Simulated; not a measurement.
Tm: equation of state with r2SCAN

Crystal: Tm.

```
Tm
1.0
     3.53750    0.00000    0.00000
    -1.76875    3.06356    0.00000
     0.00000    0.00000    5.55460
Tm
2
Direct
  0.66667 0.33333 0.75000
  0.33333 0.66667 0.25000
```

```json
{
  "Program": "unnamed code",
  "Task": "equation of state",
  "Functional": "r2SCAN",
  "Potentials or basis": "all-electron LAPW, scalar-relativistic",
  "Basis error allowed": "0.001 eV/atom",
  "k mesh": "9 × 9 × 5",
  "Occupations": "fermi-dirac, width 0.05 eV",
  "Spin": "collinear spin, ferromagnetic start",
  "Starting moments": "[2.0, 2.0] μB"
}
```

| Quantity | Value |
| --- | --- |
| Equilibrium volume | 33.20 Å³/atom (rough: see the caveat) |
| Bulk modulus at fixed shape and positions | 22 GPa (rough) |

Energy against volume, from the lowest point:
| volume (Å³/atom) | energy (meV/atom) |
| --- | --- |
| 28.293 | 64.34 |
| 28.895 | 46.52 |
| 29.497 | 31.94 |
| 30.099 | 20.32 |
| 30.701 | 11.43 |
| 31.303 | 4.37 |
| 31.905 | 0.00 |

All runs of the series together: 37 min on 2 threads of Arm Neoverse V1, on a shared host.

Caveat: the minimum lies near or beyond the end of the volumes run; the cell was scaled at fixed shape and fractional positions, which overstates the stiffness of a crystal with free parameters, most of all of layers and chains. The state reached can hang on the start; a lower one may exist.
